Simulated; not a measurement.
# Relaxing TePtSe

The calculation used DFT PBEsol, scalar-relativistic, plane waves, PAW. Run with 420 eV cutoff, 12×12×8 k-mesh, Gaussian smearing of 0.10 eV, no spin polarisation.

What was changed: biaxial strain in the a-b plane, c and atoms relaxed: +2.0 %.

Spin–orbit coupling is left out, which can shift energies with elements as heavy as these.

Input:

```yaml
crystal:
  lattice:
    - [3.990676605, 0.0, 0.0]
    - [-1.9953383025, 3.4560273182, 0.0]
    - [0.0, 0.0, 4.8878615467]
  atoms:
    - { symbol: Te, position: [0.0, 0.0, 0.2690419902] }
    - { symbol: Pt, position: [0.3333333333, 0.6666666667, 0.9904821795] }
    - { symbol: Se, position: [0.6666666667, 0.3333333333, 0.7404748303] }
basis:
  ecutwfc: 420
kpoints:
  mp_grid: { grid: [12, 12, 8] }
hamiltonian:
  xc: pbesol
scf:
  occupations: { method: gaussian, width: 0.1 }
output:
  forces: true
  stress: true
  eigenvalues: true
relax:
  adjacent_minimum: "off"
  f_tol: 0.008
  max_steps: 40
  cell: { stress_tol: 0.015, fix: [a, b, gamma] }
```

F is the free energy. Steps run on the plane waves of an earlier cell, but the last one, and at times one on the way, on a freshly chosen basis, so a repeated geometry can differ a little in energy. The held parts of the cell keep their stress, so P needn't end at zero.

At step 2 the energy rises: a step can overshoot before the optimiser corrects it.

Steps:

| step | F − F(1) (eV) | largest force component (eV/Å) | V (Å³/atom) | P (GPa) |
| --- | --- | --- | --- | --- |
| 1 | 0.0000 | 0.251 | 22.471 | -3.78 |
| 2 | 0.0227 | 0.715 | 22.136 | 0.18 |
| 3 | -0.0066 | 0.035 | 22.299 | -2.69 |
| 4 | -0.0072 | 0.017 | 22.138 | -2.26 |
| 5 | -0.0072 | 0.006 | 22.173 | -2.30 |
| 6 | -0.0070 | 0.006 | 22.173 | -2.30 |

Relaxed structure:

```
CELL_PARAMETERS angstrom
3.99068 0.00000 0.00000
-1.99534 3.45603 0.00000
0.00000 0.00000 4.82311
ATOMIC_POSITIONS crystal
Te 0.00000 0.00000 0.26712
Pt 0.33333 0.66667 0.99080
Se 0.66667 0.33333 0.74208
```

It takes space group P3m1 (No. 156, trigonal). Conventional cell: a = 3.991 Å, b = 3.991 Å, c = 4.823 Å, α = 90.00°, β = 90.00°, γ = 120.00°. Te (site symmetry 3m) is surrounded by 3 Pt at 2.66 Å. Pt (site symmetry 3m) is surrounded by 3 Se at 2.60 Å and 3 Te at 2.66 Å. Se (site symmetry 3m) is surrounded by 3 Pt at 2.60 Å.

The run converged. The run took of the order of 5 core-minutes.